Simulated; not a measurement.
Runs of the program on Sb. Symmetry: P2_1/m, No. 11, monoclinic system. Conventional cell: a = 3.122 Å, b = 4.348 Å, c = 4.406 Å, α = 90.00°, β = 90.51°, γ = 90.00°. Around Sb (site symmetry m) lie 6 Sb at 3.04 to 3.15 Å. This isn't the form of Sb at room conditions, which is rhombohedral.

```tsv
task	level	cutoff (eV)	pressure (GPa)	V0 of scaled cells (Å³/atom)	B0 (GPa)	largest force (eV/Å)
band structure	PBEsol	205	(b)	-	-	0.05
equation of state	r2SCAN	-	-	29.48	(c)	-
equation of state	PBEsol	-	-	28.74	61	-
band structure	LDA	205	-3.3	-	-	(a)
```

Alike in all rows: potentials or basis all-electron LAPW, scalar-relativistic; no spin polarisation; cell as given; k mesh 9 × 6 × 6; smearing fermi-dirac 0.05 eV; basis error allowed 0.001 eV/atom.

Question: Estimate the missing entries.

Answer: (a) 0.04; (b) -2.2; (c) 58.

Caveats: the cell was scaled at fixed shape and fractional positions, which overstates the stiffness of a crystal with free parameters, most of all of layers and chains (some runs).

Runs at the PBE level aren't shown here.

Timing: 4 timed runs behind this (inputs of 2 atoms) took 47 s to 4.1 min of wall time each, on one thread of Intel Xeon at 2.7 GHz. Of these: LDA band structure, 47 s; r2SCAN equation of state, 4.1 min. Each time covers all that its run computed. The hosts were shared with other jobs. The program was a development build.
